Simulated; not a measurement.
## Turning moments in SrFe2As2

SrFe2As2 is taken in the coordinates of a database entry, unrelaxed (space group I4/mmm), 5 atoms in the cell. Forces or pressure are large there, so the entry is far from the computed equilibrium and may be faulty or of a sample under other conditions. Source: COD entry 9016374; it may be a high-temperature, high-pressure or metastable form.

```
Sr Fe As
1.0
    -1.96215    1.96215    6.18220
     1.96215   -1.96215    6.18220
     1.96215    1.96215   -6.18220
Sr Fe As
1 2 2
Cartesian
  0.0000 0.0000 0.0000
  1.9622 0.0000 3.0911
  0.0000 1.9621 3.0911
  0.0000 0.0000 4.4512
  0.0000 0.0000 7.9132
```

Site labels below count the atoms in this order, from 1.

Computed with an electronic-structure code, DFT, LDA, PAW, plane waves, scalar-relativistic.

```json
{"Plane-wave cutoff": "420 eV", "k-point mesh": "4×4×5 (Γ-centred)", "Occupations": "Gaussian smearing, 0.1 eV"}
```

Moments by site are taken inside atomic spheres; the rest lies between them.

The mesh is too coarse to rank close states of a metal with certainty: differences of some tens of meV/atom may change, at times in sign. The mesh has less symmetry than the lattice, which lowers the symmetry of the run.

Spins are non-collinear; moments are vectors (x, y, z) in μB. Without spin–orbit coupling a common rotation of all moments costs nothing, so only their relative directions matter.

A converged state need not be the lowest one of the cell; “lowest” counts the 8 runs made.

The run was started with:
```sh
dft run input.yaml --threads 4 --pin off --max-ram 9216MiB --backend cpu --events-out ev --progress --plain --runs-dir out
```

Machine: 4 threads of Arm Neoverse V2 (shared host).

A converged run took 26 to 69 s.

Starts tried: parallel moments along z; opposed moments +- along z; two moments 90 degrees apart; moments in random directions; moments +- canted by 10 degrees; parallel moments fanned out by 30 degrees; moments in random directions, preconditioner LDOS.

Question: Which state comes out lowest, and is it collinear?

Answer: Collinear: Fe2 (-0.84, -0.81, -0.67), Fe3 (0.84, 0.81, 0.67) μB (collinear, opposed), no gap. It was reached from: moments in random directions, preconditioner LDOS; two moments 90 degrees apart; opposed moments +- along z; moments in random directions; parallel moments fanned out by 30 degrees; moments +- canted by 10 degrees.

Question: And the run that starts with all moments parallel?

Answer: 7.0 meV/atom above the lowest: Fe2 (0.00, 0.00, 0.38), Fe3 (0.00, 0.00, 0.38) μB (all parallel), no gap.
